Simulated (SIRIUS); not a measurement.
# GaAs (P6_3mc) in SIRIUS: reference runs

Reference runs on GaAs: the cell as given.

Program: SIRIUS 7.10.0. These are calculated values, not measurements. Logs are shortened: lines on timing, memory, paths and dates and some standing lists are left out, and cuts for length are marked. The log counts tension as positive stress, the text compression.

## 1. The crystal as given

The structure is hexagonal, space group P6_3mc (No. 186). Conventional cell: a = 3.994 Å, b = 3.994 Å, c = 6.586 Å, α = 90.00°, β = 90.00°, γ = 120.00°. As (site symmetry 3m) is surrounded by 4 Ga at 2.45 to 2.46 Å. Around Ga (site symmetry 3m) lie 4 As at 2.45 to 2.46 Å.

Measurements of this composition are mostly on another form, of space group No. 216.

## 2. Single point, PBEsol

Input file sirius.json:

```json
{
  "control": {
    "processing_unit": "cpu",
    "verbosity": 2,
    "num_bands_to_print": 39,
    "print_forces": true,
    "print_stress": true
  },
  "parameters": {
    "electronic_structure_method": "pseudopotential",
    "xc_functionals": ["XC_GGA_X_PBE_SOL", "XC_GGA_C_PBE_SOL"],
    "gk_cutoff": 9.2,
    "pw_cutoff": 18.4,
    "ngridk": [8, 8, 4],
    "shiftk": [0, 0, 0],
    "smearing": "fermi_dirac",
    "smearing_width": 0.0018374661,
    "num_bands": 39,
    "num_mag_dims": 0,
    "num_dft_iter": 100,
    "energy_tol": 1e-08,
    "density_tol": 1e-06
  },
  "iterative_solver": {
    "type": "davidson",
    "min_tolerance": 1e-09,
    "tolerance_scale": [0.1, 0.25]
  },
  "mixer": {
    "type": "anderson",
    "beta": 0.7,
    "max_history": 8
  },
  "settings": {
    "tol_ne": 1e-10,
    "pseudo_grid_cutoff": 6.5
  },
  "unit_cell": {
    "lattice_vectors": [
      [1.0, 0.0, 0.0],
      [-0.5, 0.866025403779, 0.0],
      [0.0, 0.0, 1.649169909552]
    ],
    "lattice_vectors_scale": 7.5467921916,
    "atom_coordinate_units": "lattice",
    "atom_types": ["As", "Ga"],
    "atom_files": {
      "Ga": "Ga.json",
      "As": "As.json"
    },
    "atoms": {
      "As": [
        [0.6666666667, 0.3333333333, 0.8740159],
        [0.3333333333, 0.6666666667, 0.3740159]
      ],
      "Ga": [
        [0.6666666667, 0.3333333333, 0.4999841],
        [0.3333333333, 0.6666666667, 0.9999841]
      ]
    }
  }
}
```

Potentials or basis: PseudoDojo 0.4.1 PBEsol standard (scalar relativistic).

Run with:

```
$ upf_to_json Ga.upf
$ upf_to_json As.upf
$ OMP_NUM_THREADS=1 sirius.scf --input=sirius.json --output=out.json --task=0
```

The program printed:

```text
[info] SIRIUS version : 7.10.0
[info] number of MPI ranks           : 1
[info] MPI grid                      : 1 1
[info] maximum number of OMP threads : 1
[fft] FFT context for density and potential
[fft] =====================================
[fft]   comm size                             : 1
[fft]   plane wave cutoff                     : 18.4
[fft]   grid size                             : 48 48 75   total : 172800
[fft]   grid limits                           : -23 24   -23 24   -37 37
[fft]   number of G-vectors within the cutoff : 32263
[fft]   local number of G-vectors             : 32263
[fft]   number of G-shells                    : 3200
[fft] FFT context for coarse grid
[fft] =====================================
[fft]   comm size                             : 1
[fft]   plane wave cutoff                     : 18.4
[fft]   grid size                             : 48 48 75   total : 172800
[fft]   grid limits                           : -23 24   -23 24   -37 37
[fft]   number of G-vectors within the cutoff : 32263
[fft]   local number of G-vectors             : 32263
[fft]   number of G-shells                    : 3200
[unit cell] lattice vectors
[unit cell]   a1 :       7.5467921916      0.0000000000      0.0000000000
[unit cell]   a2 :      -3.7733960958      6.5357137550      0.0000000000
[unit cell]   a3 :       0.0000000000      0.0000000000     12.4459425960
[unit cell] reciprocal lattice vectors
[unit cell]   b1 :       0.8325637102      0.4806808822     -0.0000000000
[unit cell]   b2 :       0.0000000000      0.9613617644      0.0000000000
[unit cell]   b3 :       0.0000000000     -0.0000000000      0.5048380433
[unit cell] unit cell volume :       613.87960941 [a.u.^3]
[unit cell] 1/sqrt(omega)    :         0.04036067
[unit cell] MT volume        :         0.00000000 ( 0.00%)
[unit cell] IT volume        :       613.87960941 (100.00%)
[unit cell] number of atom types : 2
[unit cell] type id : 0 symbol : As mt_radius :  13.410000 num_atoms : 2
[unit cell] type id : 1 symbol : Ga mt_radius :  19.010000 num_atoms : 2
[unit cell] total number of atoms : 4
[unit cell] number of symmetry classes : 2
[unit cell] number of PAW atoms : 0
[unit cell] atom id  type id  class id             position                      vector_field
[unit cell] ------------------------------------------------------------------------------------------
[unit cell]      0        0        0      0.66667   0.33333   0.87402      0.00000   0.00000   0.00000
[unit cell]      1        0        0      0.33333   0.66667   0.37402      0.00000   0.00000   0.00000
[unit cell]      2        1        1      0.66667   0.33333   0.49998      0.00000   0.00000   0.00000
[unit cell]      3        1        1      0.33333   0.66667   0.99998      0.00000   0.00000   0.00000
[unit cell] atom id         position (Cartesian, a.u.)
[unit cell] ---------------------------------------------
[unit cell]      0       3.773396    2.178571   10.877952
[unit cell]      1      -0.000000    4.357143    4.654980
[unit cell]      2       3.773396    2.178571    6.222773
[unit cell]      3      -0.000000    4.357143   12.445745
[unit cell] class id : 0 atom id : 0 1
[unit cell] class id : 1 atom id : 2 3
[unit cell] minimum bond length:     4.630623
[unit cell] total number of pseudo wave-functions: 36
[sym] space group number   : 186
[sym] international symbol : P6_3mc
[sym] Hall symbol          : P 6c -2c
[sym] space group transformation matrix :
[... 292 lines left out ...]
[diagonalize] ik:   26   -0.979027   -0.979027   -0.978907   -0.978907   -0.978889   -0.978889   -0.978573   -0.978573   -0.978550   -0.978550   -0.231752   -0.231752   -0.227980   -0.227980   -0.227796   -0.227796   -0.226300   -0.226300   -0.225905   -0.225905   -0.093273   -0.093273    0.106757    0.106757    0.225934    0.225934    0.238812    0.238812    0.404405    0.404405    0.460038    0.460038    0.525214    0.525214    0.561136    0.561136    0.668649    0.668649    0.706063
[diagonalize] ik:   27   -0.979022   -0.979022   -0.978908   -0.978908   -0.978886   -0.978886   -0.978572   -0.978572   -0.978543   -0.978543   -0.232174   -0.232174   -0.227805   -0.227805   -0.227680   -0.227680   -0.226303   -0.226303   -0.225851   -0.225851   -0.076084   -0.076084    0.075804    0.075804    0.212743    0.212743    0.245855    0.245855    0.383360    0.383360    0.446112    0.446112    0.534131    0.534131    0.613595    0.613595    0.681413    0.681413    0.756580
[diagonalize] ik:   28   -0.979021   -0.979021   -0.978905   -0.978905   -0.978889   -0.978889   -0.978567   -0.978567   -0.978549   -0.978549   -0.232087   -0.232087   -0.227828   -0.227828   -0.227679   -0.227679   -0.226286   -0.226286   -0.225937   -0.225937   -0.076680   -0.076680    0.082366    0.082366    0.195238    0.195238    0.246101    0.246101    0.399155    0.399155    0.491397    0.491397    0.518240    0.518240    0.548640    0.548640    0.694249    0.694249    0.763607
[diagonalize] ik:   29   -0.979018   -0.979018   -0.978903   -0.978903   -0.978891   -0.978891   -0.978563   -0.978563   -0.978550   -0.978550   -0.232213   -0.232213   -0.227738   -0.227738   -0.227669   -0.227669   -0.226222   -0.226222   -0.226008   -0.226008   -0.068148   -0.068148    0.071099    0.071099    0.182035    0.182035    0.252582    0.252582    0.390887    0.390887    0.491221    0.491221    0.518322    0.518322    0.601571    0.601571    0.639331    0.639331    0.755303
[find] Charges and magnetic moments
[find] --------------------------------------------------------------------------------
[find] total charge          : 56.000000
[find] Energy
[find] --------------------------------------------------------------------------------
[find] valence_eval_sum               :     -22.19716392
[find] <rho|V^{XC}>                   :     -58.81356734
[find] <rho|E^{XC}>                   :     -88.46194231
[find] <mag|B^{XC}>                   :       0.00000000
[find] <rho|V^{H}>                    :     230.24892423
[find] one-electron contribution      :    -193.63252080 (Ha),    -387.26504160 (Ry)
[find] hartree contribution           :     115.12446211
[find] xc contribution                :     -88.46194231
[find] ewald contribution             :    -197.64324575
[find] PAW contribution               :       0.00000000
[find] smearing (-TS)                 :      -0.00000403
[find] SCF correction                 :       0.00000443
[find] Total energy                   :    -364.61324232 (Ha),    -729.22648464 (Ry)
[find] Free energy (E-TS)             :    -364.61324635 (Ha),    -729.22649271 (Ry)
[find] band gap (eV)                  :       0.39671309
[find] Efermi                         :       0.32655682
[find] iteration : 10, RMS : 9.409471477823e-08, energy difference : -2.314664016012e-10
[find] Hartree energy of density residual : 1.279315050112e-12
[find] bands are converged : true
[find] iterative solver converged : true
[find] converged after 11 SCF iterations!
[find] Charges and magnetic moments
[find] --------------------------------------------------------------------------------
[find] total charge          : 56.000000
[find] Energy
[find] --------------------------------------------------------------------------------
[find] valence_eval_sum               :     -22.19716392
[find] <rho|V^{XC}>                   :     -58.81356734
[find] <rho|E^{XC}>                   :     -88.46194231
[find] <mag|B^{XC}>                   :       0.00000000
[find] <rho|V^{H}>                    :     230.24892423
[find] one-electron contribution      :    -193.63252080 (Ha),    -387.26504160 (Ry)
[find] hartree contribution           :     115.12446211
[find] xc contribution                :     -88.46194231
[find] ewald contribution             :    -197.64324575
[find] PAW contribution               :       0.00000000
[find] smearing (-TS)                 :      -0.00000403
[find] SCF correction                 :       0.00000443
[find] Total energy                   :    -364.61324232 (Ha),    -729.22648464 (Ry)
[find] Free energy (E-TS)             :    -364.61324635 (Ha),    -729.22649271 (Ry)
[find] band gap (eV)                  :       0.39671309
[find] Efermi                         :       0.32655682
[ground_state] === stress tensor components [kbar] ===
[ground_state] === stress_kin ===
[ground_state] -88691.830803   -0.000000   -0.000000
[ground_state]    -0.000000-88691.830805   -0.000000
[ground_state]    -0.000000   -0.000000-88689.945765
[ground_state] === stress_har ===
[ground_state] -18114.366042   -0.000000   -0.000000
[ground_state]    -0.000000-18114.366042    0.000000
[ground_state]    -0.000000    0.000000-18946.225969
[ground_state] === stress_ewald ===
[ground_state] 31916.348627    0.000000    0.000000
[ground_state]     0.00000031916.348627    0.000000
[ground_state]     0.000000    0.00000030890.505735
[ground_state] === stress_vloc ===
[ground_state]   271.526092    0.000000    0.000000
[ground_state]     0.000000  271.526092    0.000000
[ground_state]     0.000000    0.000000 2119.441344
[ground_state] === stress_xc ===
[ground_state] -13947.499900   -0.000000   -0.000000
[ground_state]    -0.000000-13947.499901    0.000000
[ground_state]    -0.000000    0.000000-13947.586858
[ground_state] === stress_core ===
[ground_state] 23789.246998    0.000000   -0.000000
[ground_state]     0.00000023789.246998    0.000000
[ground_state]    -0.000000    0.00000023789.262498
[ground_state] === stress_nonloc ===
[ground_state] 64778.496743    0.000000    0.000000
[ground_state]     0.00000064778.496744   -0.000000
[ground_state]     0.000000   -0.00000064787.797447
[ground_state] === stress_us_nl ===
[ground_state] 64778.496743    0.000000    0.000000
[ground_state]     0.00000064778.496744   -0.000000
[ground_state]     0.000000   -0.00000064787.797447
[ground_state] === stress_total ===
[ground_state]     1.921713    0.000000   -0.000000
[ground_state]     0.000000    1.921713   -0.000000
[ground_state]    -0.000000   -0.000000    3.248433
[ground_state] ==== total Forces in Ha/bohr =====
[ground_state] atom:    0, force:       0.0000000      0.0000000     -0.0001421
[ground_state] atom:    1, force:       0.0000000     -0.0000000     -0.0001421
[ground_state] atom:    2, force:      -0.0000000      0.0000000      0.0001540
[ground_state] atom:    3, force:       0.0000000     -0.0000000      0.0001540
[ground_state] ==== ultrasoft contribution from Qij =====
[ground_state] atom:    0, force:       0.0000000      0.0000000      0.0000000
[ground_state] atom:    1, force:       0.0000000      0.0000000      0.0000000
[ground_state] atom:    2, force:       0.0000000      0.0000000      0.0000000
[ground_state] atom:    3, force:       0.0000000      0.0000000      0.0000000
[ground_state] ==== non-local contribution from Beta-projector =====
[ground_state] atom:    0, force:       0.0000000      0.0000000      0.0042394
[ground_state] atom:    1, force:       0.0000000     -0.0000000      0.0042394
[ground_state] atom:    2, force:      -0.0000000      0.0000000      0.0009300
[ground_state] atom:    3, force:       0.0000000     -0.0000000      0.0009300
[ground_state] ==== contribution from local potential =====
[ground_state] atom:    0, force:       0.0000000     -0.0000000      0.2835172
[ground_state] atom:    1, force:      -0.0000000     -0.0000000      0.2835172
[ground_state] atom:    2, force:      -0.0000000      0.0000000     -0.2887834
[ground_state] atom:    3, force:       0.0000000      0.0000000     -0.2887834
[ground_state] ==== contribution from core density =====
[ground_state] atom:    0, force:      -0.0000000      0.0000000     -0.0001940
[ground_state] atom:    1, force:      -0.0000000     -0.0000000     -0.0001940
[ground_state] atom:    2, force:       0.0000000      0.0000000      0.0003026
[ground_state] atom:    3, force:       0.0000000     -0.0000000      0.0003026
[ground_state] ==== Ewald forces from ions =====
[ground_state] atom:    0, force:       0.0000000      0.0000000     -0.2877039
[ground_state] atom:    1, force:       0.0000000      0.0000000     -0.2877039
[ground_state] atom:    2, force:       0.0000000      0.0000000      0.2877039
[ground_state] atom:    3, force:       0.0000000      0.0000000      0.2877039
[~DFT_ground_state] local op. applied: 30082
[~DFT_ground_state] evp. work count: 2982.88
[~DFT_ground_state] number of iterative solver steps: 1544
```

Wall time 4.2 min (1 thread of Arm Neoverse V1, shared host); peak memory 0.89 GiB.

Results:

* Free energy: -9921.6319 eV
* Pressure: -0.2 GPa
* Largest force: 0.008 eV/Å
* Band gap on the k mesh: 0.40 eV

Forces on the atoms (eV/Å):
```
As   0.000  0.000 -0.007
As   0.000  0.000 -0.007
Ga   0.000  0.000  0.008
Ga   0.000  0.000  0.008
```

Stress tensor (GPa, compression positive):
```
-0.19  0.00  0.00
 0.00 -0.19  0.00
 0.00  0.00 -0.32
```

A k mesh can miss the band edges. PBEsol gaps usually lie below the measured ones, often by a third to a half.
